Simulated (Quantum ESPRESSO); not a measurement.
# BaSi2 (P-3m1) in Quantum ESPRESSO: a series of runs, part 2 of 2

Quantum ESPRESSO 7.5. The steps go on from the part before.

### 3 Wannier functions, PBEsol

Contents of pw.in:

```
&CONTROL
  calculation = 'scf'
  prefix = 'pwscf'
  outdir = './tmp'
  pseudo_dir = './pseudo'
  tprnfor = .true.
  tstress = .true.
  disk_io = 'low'
/
&SYSTEM
  ibrav = 0
  nat = 3
  ntyp = 2
  ecutwfc = 44
  nbnd = 15
  occupations = 'smearing'
  smearing = 'fd'
  degauss = 0.00367493
/
&ELECTRONS
  conv_thr = 6d-10
  electron_maxstep = 120
  mixing_beta = 0.5
/
ATOMIC_SPECIES
Ba   137.3270 Ba.upf
Si    28.0850 Si.upf
CELL_PARAMETERS angstrom
   4.0620253061    0.0000000000    0.0000000000
  -2.0310126531    3.5178171059    0.0000000000
   0.0000000000    0.0000000000    5.4091081100
ATOMIC_POSITIONS crystal
Ba     0.0000000000    0.0000000000    0.0000000000
Si     0.3333333333    0.6666666667    0.4357641500
Si     0.6666666667    0.3333333333    0.5642358500
K_POINTS automatic
6 6 4 0 0 0
```

Contents of nscf.in:

```
&CONTROL
  calculation = 'nscf'
  prefix = 'pwscf'
  outdir = './tmp'
  pseudo_dir = './pseudo'
  disk_io = 'low'
/
&SYSTEM
  ibrav = 0
  nat = 3
  ntyp = 2
  ecutwfc = 44
  nbnd = 29
  occupations = 'smearing'
  smearing = 'fd'
  degauss = 0.00367493
  nosym = .true.
  noinv = .true.
/
&ELECTRONS
  conv_thr = 1d-09
  electron_maxstep = 120
  mixing_beta = 0.5
  diago_full_acc = .true.
/
ATOMIC_SPECIES
Ba   137.3270 Ba.upf
Si    28.0850 Si.upf
CELL_PARAMETERS angstrom
   4.0620253061    0.0000000000    0.0000000000
  -2.0310126531    3.5178171059    0.0000000000
   0.0000000000    0.0000000000    5.4091081100
ATOMIC_POSITIONS crystal
Ba     0.0000000000    0.0000000000    0.0000000000
Si     0.3333333333    0.6666666667    0.4357641500
Si     0.6666666667    0.3333333333    0.5642358500
K_POINTS crystal
75
  0.00000000   0.00000000   0.00000000 1.33333333e-02
  0.00000000   0.00000000   0.33333333 1.33333333e-02
  0.00000000   0.00000000   0.66666667 1.33333333e-02
  0.00000000   0.20000000   0.00000000 1.33333333e-02
  0.00000000   0.20000000   0.33333333 1.33333333e-02
  0.00000000   0.20000000   0.66666667 1.33333333e-02
[... 67 lines left out ...]
  0.80000000   0.80000000   0.33333333 1.33333333e-02
  0.80000000   0.80000000   0.66666667 1.33333333e-02
```

Contents of pw2wan.in:

```
&INPUTPP
  prefix = 'pwscf'
  outdir = './tmp'
  seedname = 'w'
  write_mmn = .true.
  write_amn = .true.
/
```

Contents of bands.in:

```
&CONTROL
  calculation = 'bands'
  prefix = 'pwscf'
  outdir = './tmp'
  pseudo_dir = './pseudo'
  disk_io = 'low'
/
&SYSTEM
  ibrav = 0
  nat = 3
  ntyp = 2
  ecutwfc = 44
  nbnd = 29
  occupations = 'smearing'
  smearing = 'fd'
  degauss = 0.00367493
/
&ELECTRONS
  conv_thr = 1d-08
  electron_maxstep = 120
  mixing_beta = 0.5
  diago_full_acc = .true.
/
ATOMIC_SPECIES
Ba   137.3270 Ba.upf
Si    28.0850 Si.upf
CELL_PARAMETERS angstrom
   4.0620253061    0.0000000000    0.0000000000
  -2.0310126531    3.5178171059    0.0000000000
   0.0000000000    0.0000000000    5.4091081100
ATOMIC_POSITIONS crystal
Ba     0.0000000000    0.0000000000    0.0000000000
Si     0.3333333333    0.6666666667    0.4357641500
Si     0.6666666667    0.3333333333    0.5642358500
K_POINTS crystal
93
  0.00000000   0.00000000   0.00000000 1
  0.04166700   0.00000000   0.00000000 1
  0.08333300   0.00000000   0.00000000 1
  0.12500000   0.00000000   0.00000000 1
  0.16666700   0.00000000   0.00000000 1
  0.20833300   0.00000000   0.00000000 1
[... 85 lines left out ...]
  0.33333300   0.33333300   0.43750000 1
  0.33333300   0.33333300   0.50000000 1
```

Contents of w.win:

```
num_wann = 17
num_bands = 28
guiding_centres = true
dis_froz_max = 10.49
dis_num_iter = 600
dis_mix_ratio = 0.5
dis_conv_tol = 1.0d-9
num_iter = 400
conv_tol = 1.0d-9
conv_window = 4
num_print_cycles = 40
fermi_energy = 8.4917
bands_plot = true
write_hr = true
mp_grid = 5 5 3
exclude_bands = 1
begin projections
Ba: s;p;d
Si: s;p
end projections
begin unit_cell_cart
ang
  4.0620253061   0.0000000000   0.0000000000
 -2.0310126531   3.5178171059   0.0000000000
  0.0000000000   0.0000000000   5.4091081100
end unit_cell_cart
begin atoms_frac
Ba   0.0000000000   0.0000000000   0.0000000000
Si   0.3333333333   0.6666666667   0.4357641500
Si   0.6666666667   0.3333333333   0.5642358500
end atoms_frac
begin kpoint_path
G   0.0000000000   0.0000000000   0.0000000000  M   0.5000000000   0.0000000000   0.0000000000
M   0.5000000000   0.0000000000   0.0000000000  K   0.3333333333   0.3333333333   0.0000000000
K   0.3333333333   0.3333333333   0.0000000000  G   0.0000000000   0.0000000000   0.0000000000
G   0.0000000000   0.0000000000   0.0000000000  A   0.0000000000   0.0000000000   0.5000000000
A   0.0000000000   0.0000000000   0.5000000000  L   0.5000000000   0.0000000000   0.5000000000
L   0.5000000000   0.0000000000   0.5000000000  H   0.3333333333   0.3333333333   0.5000000000
H   0.3333333333   0.3333333333   0.5000000000  A   0.0000000000   0.0000000000   0.5000000000
L   0.5000000000   0.0000000000   0.5000000000  M   0.5000000000   0.0000000000   0.0000000000
K   0.3333333333   0.3333333333   0.0000000000  H   0.3333333333   0.3333333333   0.5000000000
end kpoint_path
bands_num_points = 12
begin kpoints
  0.00000000   0.00000000   0.00000000
  0.00000000   0.00000000   0.33333333
  0.00000000   0.00000000   0.66666667
  0.00000000   0.20000000   0.00000000
  0.00000000   0.20000000   0.33333333
  0.00000000   0.20000000   0.66666667
[... 67 lines left out ...]
  0.80000000   0.80000000   0.33333333
  0.80000000   0.80000000   0.66666667
end kpoints
```

Potentials or basis: PseudoDojo 0.4.1 SR PBEsol standard.

The run is started by

```sh
> OMP_NUM_THREADS=1 pw.x -in pw.in > pw.out
> OMP_NUM_THREADS=1 pw.x -in nscf.in > nscf.out
> wannier90.x -pp w
> OMP_NUM_THREADS=1 pw2wannier90.x -in pw2wan.in > pw2wan.out
> wannier90.x w
> OMP_NUM_THREADS=1 pw.x -in bands.in > bands.out
```

pw.out:

```text
This program is part of the open-source Quantum ESPRESSO suite
     for quantum simulation of materials; please cite
[... 9 lines left out ...]
     --------------------
     sticks:   dense  smooth     PW     G-vecs:    dense   smooth      PW
     Sum         721     721    211                20503    20503    3389

     Using Slab Decomposition

     bravais-lattice index     =            0
     lattice parameter (alat)  =       7.6761  a.u.
     unit-cell volume          =     521.6007 (a.u.)^3
     number of atoms/cell      =            3
     number of atomic types    =            2
     number of electrons       =        18.00
     number of Kohn-Sham states=           15
     kinetic-energy cutoff     =      44.0000  Ry
     charge density cutoff     =     176.0000  Ry
     scf convergence threshold =      6.0E-10
     mixing beta               =       0.5000
     number of iterations used =            8  plain     mixing
     Exchange-correlation= PBESOL
                           (   1   4  10   8   0   0   0)

     celldm(1)=   7.676115  celldm(2)=   0.000000  celldm(3)=   0.000000
     celldm(4)=   0.000000  celldm(5)=   0.000000  celldm(6)=   0.000000

     crystal axes: (cart. coord. in units of alat)
               a(1) = (   1.000000   0.000000   0.000000 )
               a(2) = (  -0.500000   0.866025   0.000000 )
               a(3) = (   0.000000   0.000000   1.331628 )

     reciprocal axes: (cart. coord. in units 2 pi/alat)
               b(1) = (  1.000000  0.577350 -0.000000 )
               b(2) = (  0.000000  1.154701  0.000000 )
               b(3) = (  0.000000 -0.000000  0.750960 )

     PseudoPot. # 1 for Ba read from file:
     Ba.upf
     Pseudo is Norm-conserving + core correction, Zval = 10.0
     Generated using ONCVPSP code by D. R. Hamann
     Using radial grid of 1936 points,  6 beta functions with:
                l(1) =   0
                l(2) =   0
                l(3) =   1
                l(4) =   1
                l(5) =   2
                l(6) =   2

     PseudoPot. # 2 for Si read from file:
     Si.upf
     Pseudo is Norm-conserving + core correction, Zval =  4.0
     Generated using ONCVPSP code by D. R. Hamann
     Using radial grid of 1510 points,  6 beta functions with:
                l(1) =   0
                l(2) =   0
                l(3) =   1
                l(4) =   1
                l(5) =   2
                l(6) =   2

     atomic species   valence    mass     pseudopotential
     Ba               10.00   137.32700     Ba( 1.00)
     Si                4.00    28.08500     Si( 1.00)

     12 Sym. Ops., with inversion, found

   Cartesian axes

     site n.     atom                  positions (alat units)
         1        Ba     tau(   1) = (   0.0000000   0.0000000   0.0000000  )
         2        Si     tau(   2) = (  -0.0000000   0.5773503   0.5802759  )
         3        Si     tau(   3) = (   0.5000000   0.2886751   0.7513525  )

     number of k points=    24  Fermi-Dirac smearing, width (Ry)=  0.0037
                       cart. coord. in units 2pi/alat
        k(    1) = (   0.0000000   0.0000000   0.0000000), wk =   0.0138889
        k(    2) = (   0.0000000   0.0000000   0.1877401), wk =   0.0277778
        k(    3) = (   0.0000000   0.0000000  -0.3754801), wk =   0.0138889
        k(    4) = (   0.0000000   0.1924501   0.0000000), wk =   0.0833333
        k(    5) = (   0.0000000   0.1924501   0.1877401), wk =   0.0833333
        k(    6) = (   0.0000000   0.1924501  -0.3754801), wk =   0.0833333
[... 16 lines left out ...]
        k(   23) = (   0.0000000   0.3849002  -0.1877401), wk =   0.0833333
        k(   24) = (  -0.1666667   0.4811252  -0.1877401), wk =   0.1666667

     Dense  grid:    20503 G-vectors     FFT dimensions: (  36,  36,  45)

     Initial potential from superposition of free atoms

     starting charge      17.9836, renormalised to      18.0000
     Starting wfcs are   13 randomized atomic wfcs +    2 random wfcs

     Self-consistent Calculation

     iteration #  1     ecut=    44.00 Ry     beta= 0.50
     Davidson diagonalization with overlap
     ethr =  1.00E-02,  avg # of iterations =  6.3

     Threshold (ethr) on eigenvalues was too large:
     Diagonalizing with lowered threshold

     Davidson diagonalization with overlap
     ethr =  2.25E-04,  avg # of iterations =  5.6

     total energy              =     -73.20101287 Ry
     estimated scf accuracy    <       0.04039268 Ry

     iteration #  2     ecut=    44.00 Ry     beta= 0.50
     Davidson diagonalization with overlap
     ethr =  2.24E-04,  avg # of iterations =  1.5

     total energy              =     -73.20312161 Ry
     estimated scf accuracy    <       0.00459139 Ry

     iteration #  3     ecut=    44.00 Ry     beta= 0.50
     Davidson diagonalization with overlap
     ethr =  2.55E-05,  avg # of iterations =  3.8

     total energy              =     -73.20331953 Ry
     estimated scf accuracy    <       0.00057283 Ry
[... 19 lines left out ...]
     total energy              =     -73.20338145 Ry
     estimated scf accuracy    <       0.00000009 Ry

     iteration #  7     ecut=    44.00 Ry     beta= 0.50
     Davidson diagonalization with overlap
     ethr =  5.27E-10,  avg # of iterations =  2.0

     total energy              =     -73.20338146 Ry
     estimated scf accuracy    <          4.9E-09 Ry

     iteration #  8     ecut=    44.00 Ry     beta= 0.50
     Davidson diagonalization with overlap
     ethr =  2.71E-11,  avg # of iterations =  2.6

     End of self-consistent calculation

          k = 0.0000 0.0000 0.0000 (  2535 PWs)   bands (ev):

   -19.3216  -4.7606  -4.1376  -4.1376  -2.2867   5.5751   6.8834   6.8834
     7.3430   8.8930  10.6787  10.6787  11.8384  11.8385  12.0087

          k = 0.0000 0.0000 0.1877 (  2578 PWs)   bands (ev):

   -19.3203  -4.9793  -4.1347  -4.1347  -1.8273   4.5950   6.9821   6.9821
     8.3249   9.0092   9.9753   9.9753  11.2910  11.2910  11.6620

          k = 0.0000 0.0000-0.3755 (  2554 PWs)   bands (ev):

   -19.3190  -5.1555  -4.1318  -4.1318  -1.3660   3.8678   7.0961   7.0961
     8.9043   9.5387   9.5387   9.6843  10.6570  10.8499  10.8499

          k = 0.0000 0.1925 0.0000 (  2570 PWs)   bands (ev):

   -19.2981  -4.7032  -4.4363  -4.1927  -1.9105   4.6159   6.0164   6.5676
     7.8503   9.4139  10.9100  11.0264  11.1905  11.3817  12.2009
[... 13 lines left out ...]
   -19.2504  -4.9270  -4.5830  -4.2995  -0.9731   2.5683   5.6049   6.0805
     7.9824   8.9873   9.9080  10.8973  11.3098  13.2157  13.4287

          k = 0.0000 0.3849 0.1877 (  2578 PWs)   bands (ev):

   -19.2494  -4.8934  -4.6808  -4.2944  -0.9122   2.7289   5.5765   5.9014
     7.2793   9.1401  11.1345  11.3329  11.8637  13.3626  13.6020

          k = 0.0000 0.3849-0.3755 (  2568 PWs)   bands (ev):

   -19.2484  -4.8600  -4.7744  -4.2896  -0.8238   2.6948   5.6122   5.7799
     7.5068   9.2022  10.8970  11.4095  12.0803  13.1303  13.6090

          k = 0.0000-0.5774 0.0000 (  2570 PWs)   bands (ev):

   -19.2262  -5.1418  -4.5209  -4.3513   0.0232   1.1481   5.4400   5.8809
     7.8382   8.4832   9.7089  10.6832  12.4455  14.7413  14.7479

          k = 0.0000-0.5774 0.1877 (  2574 PWs)   bands (ev):

   -19.2253  -5.1066  -4.5814  -4.3457  -0.2088   1.3938   5.6881   6.0262
     7.2275   8.3755  10.8428  11.4754  11.7940  13.9898  14.8554

          k = 0.0000-0.5774-0.3755 (  2568 PWs)   bands (ev):

   -19.2245  -5.0701  -4.6393  -4.3402  -0.4157   1.6543   5.5193   6.4718
     6.8210   9.1230  10.6812  10.8359  13.2452  13.4678  15.2019

          k = 0.1667 0.2887 0.0000 (  2556 PWs)   bands (ev):

   -19.2624  -4.7652  -4.6146  -4.3295  -1.2639   3.2715   5.5389   5.8084
     8.2869   9.9198  10.0101  10.5469  11.4625  11.8681  13.3602

          k = 0.1667 0.2887 0.1877 (  2558 PWs)   bands (ev):

   -19.2614  -4.7818  -4.6853  -4.3229  -1.1003   3.2454   5.2310   5.9643
     8.1283   9.7534  10.6438  10.8974  11.5388  11.9118  12.8891

          k = 0.1667 0.2887-0.3755 (  2590 PWs)   bands (ev):

   -19.2604  -4.8459  -4.7002  -4.3163  -0.9485   3.2244   5.3892   5.5551
     8.0380  10.1876  10.7842  10.7940  11.8618  12.0422  13.4001
[... 28 lines left out ...]
   -19.2125  -4.7943  -4.7943  -4.5839   0.5313   0.5313   4.5655   7.1692
     7.1692  10.3291  11.5569  11.5569  12.6331  12.6331  13.7144

          k = 0.0000 0.1925-0.1877 (  2568 PWs)   bands (ev):

   -19.2969  -4.8887  -4.4057  -4.1892  -1.5671   4.2955   5.6737   6.5731
     8.6486   9.4751   9.9311  10.2471  11.4568  12.0003  12.2672

          k = 0.0000 0.3849-0.1877 (  2578 PWs)   bands (ev):

   -19.2494  -4.9056  -4.6707  -4.2947  -0.8636   2.4771   5.8278   5.9439
     8.3206   8.4241  10.2769  11.0677  11.3932  12.9839  13.7135

          k =-0.1667 0.4811-0.1877 (  2574 PWs)   bands (ev):

   -19.2254  -4.9925  -4.5832  -4.4884  -0.2434   1.6258   4.8175   6.1646
     7.5927   9.6866  10.4313  11.3405  12.1004  12.6576  14.4700

     the Fermi energy is     8.4917 ev

!    total energy              =     -73.20338146 Ry
     estimated scf accuracy    <          3.9E-10 Ry
     smearing contrib. (-TS)   =      -0.00065184 Ry
     internal energy E=F+TS    =     -73.20272962 Ry

     The total energy is F=E-TS. E is the sum of the following terms:
     one-electron contribution =       1.86918188 Ry
     hartree contribution      =       6.61938320 Ry
     xc contribution           =     -19.43322475 Ry
     ewald contribution        =     -62.25806994 Ry

     convergence has been achieved in   8 iterations

     Forces acting on atoms (cartesian axes, Ry/au):

     atom    1 type  1   force =     0.00000000    0.00000000    0.00000000
     atom    2 type  2   force =     0.00000000    0.00000000    0.00527754
     atom    3 type  2   force =     0.00000000    0.00000000   -0.00527754

     Total force =     0.007464     Total SCF correction =     0.000009

     Computing stress (Cartesian axis) and pressure

          total   stress  (Ry/bohr**3)                   (kbar)     P=      -22.38
  -0.00011150  -0.00000000   0.00000000          -16.40       -0.00        0.00
  -0.00000000  -0.00011150   0.00000000           -0.00      -16.40        0.00
  -0.00000000  -0.00000000  -0.00023343           -0.00       -0.00      -34.34

=------------------------------------------------------------------------------=
   JOB DONE.
=------------------------------------------------------------------------------=
```

It took 5.3 min on 1 thread of Arm Neoverse V1, shared host; peak memory 0.14 GiB.

What came out:

```
Free energy            : -995.9827 eV
Pressure               : -2.2 GPa
Largest force          : 0.136 eV/Å
Band gap on the k mesh : none (metal or under the smearing width)
Total Wannier spread   : 30.56 Å² over 17 functions
```

Forces in eV/Å, atoms in the order of the input:
```
Ba   0.000  0.000  0.000
Si   0.000  0.000  0.136
Si   0.000  0.000 -0.136
```

Stress tensor (GPa, compression positive):
```
-1.64  0.00  0.00
 0.00 -1.64  0.00
 0.00  0.00 -3.43
```

Wannier functions:
```csv
function,nearest atom,distance (Å),spread (Å²),on-site energy from the reference level (eV)
1,1 Ba,1.80,2.58,2.45
2,1 Ba,0.48,1.60,-3.94
3,1 Ba,0.48,1.63,-3.70
4,1 Ba,0.45,1.64,-4.36
5,1 Ba,0.97,2.17,0.89
6,1 Ba,0.51,1.75,-2.10
7,1 Ba,0.48,1.54,-4.40
8,1 Ba,0.57,2.02,-1.43
9,1 Ba,1.48,2.57,2.37
10,2 Si,0.82,1.59,0.01
11,2 Si,0.77,1.56,-0.19
12,2 Si,0.82,1.58,-0.03
13,2 Si,0.81,1.60,0.05
14,3 Si,0.62,1.70,-0.61
15,3 Si,0.72,1.76,-0.83
16,3 Si,0.63,1.67,-0.63
17,3 Si,0.64,1.62,-0.69
```

Parts of the spread (Å²): invariant 25.06, diagonal 0.040, off-diagonal 5.46, total 30.56.

Caveat: the k mesh is coarse; this release of the barium file is off; the Wannier minimisation didn't converge. Spin-orbit coupling is left out, which matters for the levels of Ba.
